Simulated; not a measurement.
## NaLaMgWO₆: Quadrupolar parameters

The cell is a structure deposited in the COD whose atoms were relaxed with PBE, the cell held.

Space group C2/m (No. 12); a = 7.8074, b = 7.8158, c = 7.8977 Å, β = 90.14°.

| site | Wyckoff | site symmetry | x | y | z |
| --- | --- | --- | --- | --- | --- |
| Na | 4h | 2 | 0.5000 | 0.7494 | 0.5000 |
| La | 4g | 2 | 0.5000 | 0.7473 | 0.0000 |
| Mg | 4i | m | 0.7481 | 0.0000 | 0.7451 |
| W | 4i | m | 0.2480 | 0.0000 | 0.7332 |
| O9 | 4i | m | 0.6959 | 0.0000 | 0.4911 |
| O11 | 4i | m | 0.8056 | 0.0000 | 0.0061 |
| O13 | 4i | m | 0.4903 | 0.0000 | 0.8097 |
| O15 | 4i | m | 0.0099 | 0.0000 | 0.7032 |
| O17 | 8j | 1 | 0.2518 | 0.7581 | 0.7681 |

One atom of each set is listed; the run and its k-mesh use a cell of 20 atoms with edges of 5.52, 5.52, 7.90 Å.

Method: Kohn–Sham DFT, PBE, plane waves and PAW, scalar-relativistic, 420 eV cutoff, Γ-centred 4×4×3 k-points, Fermi–Dirac smearing 0.02 eV.

Conventions: |V_zz| ≥ |V_yy| ≥ |V_xx|, η = (V_xx − V_yy)/V_zz, C_Q = eQV_zz/h. ν_Q = 3|C_Q|/[2I(2I − 1)].

Na-23: I = 3/2, Q = 104.0 mb; 139La: I = 7/2, Q = 206.0 mb; ²⁵Mg: I = 5/2, Q = 199.4 mb; ¹⁷O: I = 5/2, Q = -25.58 mb. Nuclear quadrupole moments: year-2017 set (Pyykkö).

Q: Which values are expected at the nuclei?

A: 

| site | atoms | first shell | C_Q (MHz) | η | ν_Q (MHz) |
| --- | --- | --- | --- | --- | --- |
| Na | 2 | 12 O at 2.49–3.13 Å | -2.29 | 0.08 | 1.15 |
| La | 2 | 12 O at 2.46–3.10 Å | -73.6 | 0.40 | 5.26 |
| Mg | 2 | 6 O at 2.03–2.11 Å | -2.05 | 0.05 | 0.308 |
| O9 | 2 | 1 W at 1.83 Å, 1 Mg at 2.05 Å, angle 155°; also 4 Na at 2.49–3.07 Å | 0.654 | 0.91 | 0.098 |
| O11 | 2 | 1 W at 2.10 Å, 1 Mg at 2.11 Å, 2 La at 2.46 Å; also 2 La at 3.10 Å | -1.41 | 0.16 | 0.212 |
| O13 | 2 | 1 W at 1.98 Å, 1 Mg at 2.08 Å, angle 148°; also 2 La at 2.48 Å, 2 Na at 3.13 Å | -1.17 | 0.49 | 0.175 |
| O15 | 2 | 1 W at 1.87 Å, 1 Mg at 2.07 Å, angle 164°; also 2 Na at 2.53 Å, 2 La at 3.04 Å | 0.526 | 0.51 | 0.079 |
| O17 | 4 | 1 W at 1.91 Å, 1 Mg at 2.03 Å, angle 166°; also 2 La at 2.66–2.69 Å, 2 Na at 2.87–2.89 Å | -0.820 | 0.70 | 0.123 |

At O11 V_zz points along its one bond to W (within 4°). At O13 V_zz runs parallel to the line that joins its two neighbours (within 2°).

W has no stable isotope with a ground-state quadrupole moment in the table, so these sites are left out.

At this cell the principal stresses reach 5 GPa in size with PBE, which can matter for small gradients. Without spin–orbit coupling the gradients at and beside W can be off by some per cent, at some sites by more.

The relaxation (9 steps) took 57 s of wall time (57 s of CPU time) and 0.82 GiB at its peak, on 1 thread of AMD EPYC 9R45 (Zen 5) (x86_64; 16 cores open to the job, memory cap 3.0 GiB, no GPU), a shared host with a load of 0.2 a core.
